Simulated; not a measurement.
Convergence notes, G0W0 on CsH (Fm-3m)

A 2-atom cell of CsH started from a crystallographic database with hydrogen sites as listed, relaxed with r2SCAN; one-shot G0W0 without spin-orbit coupling. Spin-unpolarised throughout; all numbers are computed.

```cif
data_structure
_symmetry_space_group_name_H-M 'P 1'
_symmetry_Int_Tables_number 1
_cell_length_a 4.5102
_cell_length_b 4.5102
_cell_length_c 4.5102
_cell_angle_alpha 60.000
_cell_angle_beta 60.000
_cell_angle_gamma 60.000
_cell_volume 64.87
loop_
_atom_site_label
_atom_site_type_symbol
_atom_site_fract_x
_atom_site_fract_y
_atom_site_fract_z
_atom_site_occupancy
Cs1 Cs 0.00000 0.00000 0.00000 1
H1 H 0.50000 0.50000 0.50000 1
```

Gaps are read over the mesh points alone. G0W0 here is at a finite number of bands, screening cutoff and k mesh, not at the basis limit.

| start | potentials | frequency model | mesh | empty bands | screening cutoff (eV) | Kohn-Sham gap (eV) | G0W0 gap (eV) | rough cost |
| --- | --- | --- | --- | --- | --- | --- | --- | --- |
| r2SCAN | PAW | contour deformation | 4×4×4 | 105 | 80 | 2.68 | 4.38 | 8 core-seconds |
| r2SCAN | PAW | contour deformation | 4×4×4 | 244 | 140 | 2.68 | 4.49 | 30 core-seconds |
| r2SCAN | PAW | contour deformation | 4×4×4 | 448 | 210 | 2.68 | 4.53 | 110 core-seconds |
| HSE06 | PAW | contour deformation | 4×4×4 | 244 | 140 | 3.26 | 4.81 | 70 core-seconds |
| LDA | PAW | contour deformation | 4×4×4 | 244 | 140 | 1.95 | 4.00 | 22 core-seconds |
| PBE | PAW | contour deformation | 4×4×4 | 244 | 140 | 2.33 | 4.19 | 21 core-seconds |
| r2SCAN | PAW | Godby-Needs pole | 4×4×4 | 244 | 140 | 2.68 | 4.58 | 50 core-seconds |
| r2SCAN | PAW | contour deformation | 6×6×6 | 105 | 80 | 2.68 | 4.40 | 30 core-seconds |
| r2SCAN | norm-conserving | contour deformation | 4×4×4 | 244 | 140 | 2.68 | 4.48 | 60 core-seconds |

The quasiparticle gap on this mesh is 4.53 eV (direct at L), against 2.68 eV from r2SCAN: +1.85 eV. Renormalisation factors Z lie between 0.75 and 0.84.

Raising bands and cutoff together moves the gap by +0.11 eV (80 to 140 eV), then +0.04 eV (140 to 210 eV); the last step is still large, so the basis limit isn't reached. Starting from HSE06 (3.26 eV against r2SCAN's 2.68 eV) gives 4.81 eV, +0.32 eV from G0W0@r2SCAN at the same screening cutoff. Starting from LDA (1.95 eV against r2SCAN's 2.68 eV) gives 4.00 eV, -0.49 eV from G0W0@r2SCAN at the same screening cutoff. Starting from PBE (2.33 eV against r2SCAN's 2.68 eV) gives 4.19 eV, -0.30 eV from G0W0@r2SCAN at the same screening cutoff. The Godby-Needs plasmon pole differs from contour deformation by +0.09 eV. A 6×6×6 mesh in place of 4×4×4 changes the opening over r2SCAN by +0.01 eV (the gap on the mesh by +0.02 eV). Norm-conserving potentials (wave cutoff 1180 eV against 500 eV) shift the quasiparticle gap by -0.01 eV and the r2SCAN gap by 0.00 eV. r2SCAN runs take a wave cutoff of 500 eV.

Hardware for the timed runs behind this: 2 threads of Intel Xeon 6975P-C (Granite Rapids). The hosts were shared with other jobs. The program was a development build.
